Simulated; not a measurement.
**LaCu2: energy and pressure over a range of volumes**

One table from this session's results is given with a row withheld; the runs are named, their logs left out.

Method: DFT LDA, scalar-relativistic.

## Starting point

Symmetry: P6/mmm, No. 191, hexagonal system. The conventional cell has a = 4.346 Å, b = 4.346 Å, c = 3.807 Å, α = 90.00°, β = 90.00°, γ = 120.00°. La (site symmetry 6/mmm) has 12 Cu at 3.15 Å in its first shell of neighbours. Cu (site symmetry -6m2) has 3 Cu at 2.51 Å and 6 La at 3.15 Å in its first shell of neighbours.

Coordinates:

```
La Cu
1.0
     4.34600    0.00000    0.00000
    -2.17300    3.76375    0.00000
     0.00000    0.00000    3.80700
La Cu
1 2
Direct
  0.00000 0.00000 0.00000
  0.33333 0.66667 0.50000
  0.66667 0.33333 0.50000
```

The cell comes from a crystallographic database entry that wasn't checked; take it as a given geometry, which may be far from equilibrium.

Atoms are numbered in the order of the input: La1, Cu2, Cu3.

The first run:

The input, input.yaml:

```yaml
crystal:
  lattice:
    - [4.2572827534, 0.0, 0.0]
    - [-2.1286413768, 3.6869150156, 0.0]
    - [0.0, 0.0, 3.7292843159]
  atoms:
    - { symbol: La, position: [0.0, 0.0, 0.0] }
    - { symbol: Cu, position: [0.3333333333, 0.6666666667, 0.5] }
    - { symbol: Cu, position: [0.6666666667, 0.3333333333, 0.5] }
kpoints:
  mp_grid: { grid: [11, 11, 11] }
  band_path:
    path:
      - [0.0, 0.0, 0.0]
      - [0.5, 0.0, 0.0]
      - [0.3333333333, 0.3333333333, 0.0]
      - [0.0, 0.0, 0.0]
      - [0.0, 0.0, 0.5]
      - [0.5, 0.0, 0.5]
      - [0.3333333333, 0.3333333333, 0.5]
      - [0.0, 0.0, 0.5]
      - [0.5, 0.0, 0.5]
    npoints: 5
scf:
  occupations: { method: fermi_dirac, width: 0.05 }
hamiltonian:
  xc: lda
  pseudopotentials: { kind: all_electron, lapw: { basis_error: 0.001 } }
output:
  forces: true
  stress: true
  eigenvalues: true
```

Launch:

```console
> dft run input.yaml --threads 1 --pin off --max-ram 4096MiB --backend cpu --events-out ev --progress --plain --runs-dir out
```

Among the steps run: Volume × 0.94, LAPW; Volume × 0.94, PAW; Volume × 0.94, crystal datasets; Volume × 0.98, LAPW; Volume × 0.98, PAW; Volume × 0.98, crystal datasets; Volume × 1.01, LAPW; Volume × 1.01, PAW; Volume × 1.01, crystal datasets; Volume × 1.04, LAPW; Volume × 1.04, PAW; Volume × 1.04, crystal datasets.

One table of the session follows, with a row left open; its other results are not shown here.

It belongs to the step «The equation of state». 

| method | volume (Å³/atom) | pressure (GPa) |
| --- | --- | --- |
| LAPW | 19.512 | -1.84 |
| LAPW | 20.342 | -4.85 |
| LAPW | 20.757 | -6.11 |
| LAPW | 20.965 | -6.69 |
| LAPW | 21.588 | -8.25 |
| PAW | 19.512 | -1.85 |
| PAW | 20.342 | -4.86 |
| PAW | 20.757 | -6.12 |
| PAW | 20.965 | ? |
| PAW | 21.588 | -8.26 |
| crystal datasets | 19.512 | -1.84 |
| crystal datasets | 20.342 | -4.85 |
| crystal datasets | 20.757 | -6.11 |
| crystal datasets | 20.965 | -6.69 |
| crystal datasets | 21.588 | -8.25 |

Q: Estimate the row for PAW, 20.965 from the others.

The run gave: pressure (GPa): -6.70. In the column «pressure (GPa)» it lies between crystal datasets, 21.588 (-8.25) and LAPW, 20.965 (-6.69).

Limits of these values: Warnings in the runs' records: gradients without spin orbit, crystal datasets made.

Time and hardware: 15 timed runs behind this (inputs of 3 atoms) took 6.2 to 65 s of wall time each (median 23 s), on one thread of Intel Xeon 6975P-C (Granite Rapids). The hosts were shared, so the times are rough. The program was a development build.
